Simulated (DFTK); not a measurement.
Runs of DFTK 0.8.2 on InP. The structure is hexagonal, space group P6_3mc (No. 186). Conventional cell: a = 4.168 Å, b = 4.168 Å, c = 6.840 Å, α = 90.00°, β = 90.00°, γ = 120.00°. In (site symmetry 3m) is surrounded by 4 P at 2.55 to 2.56 Å. Around P (site symmetry 3m) lie 4 In at 2.55 to 2.56 Å. Measurements of this composition are mostly on another form, of space group No. 216.

```csv
task,level,potentials or basis,k mesh,cutoff (eV),valence electrons,gap on the mesh (eV)
band structure,PBEsol,SPMS 1.0 (PBE),5 × 5 × 3,816,"In 13, P 5",0.55
single point,PBE,dojo.nc.sr.pbe.v0_4_1.standard.upf (PBE),7 × 7 × 4,952,"In 13, P 5",(a)
band structure,TASK,"cp2k.nc.sr.pbe.v0_1.largecore.gth (PBE, GTH, large core)",5 × 5 × 3,871,"In 3, P 5",1.52
band structure,BJ06,"cp2k.nc.sr.pbe.v0_1.largecore.gth (PBE, GTH, large core)",5 × 5 × 3,871,"In 3, P 5",1.59
```

Alike in all rows: no spin polarisation; cell as given; smearing fermi-dirac 0.05 eV.

Problem. Fill in the values left out.

Solution. (a) 0.65.

Caveats: spin-orbit coupling is left out, which moves the levels of the heavy elements; the program warned that the kinetic-energy density falls under its von Weizsäcker bound, which can give unphysical results (some runs); this set keeps more shells in the core, which shifts pressures and gaps (some runs); the program leaves the constant c of mgga_x_tb09 at 1, so the potential is Becke-Johnson's (BJ06) and not Tran and Blaha's, with levels but no total energy (some runs).

A k mesh can miss the band edges, and the runs leave out spin-orbit coupling on In.

Run times: 4 timed runs behind this (inputs of 4 atoms) needed 3.9 to 6 min of wall time each, on one thread of Intel Xeon 6975P-C (Granite Rapids) or Intel Xeon Platinum 8375C (Ice Lake). Of these: PBEsol band structure, 5.5 min; PBE single point, 5.9 min; TASK band structure, 6 min. Launch command: `julia --threads=1 run.jl`. The times give a sense of scale, and aren't a controlled comparison. The hosts were shared with other jobs, which can slow a run.
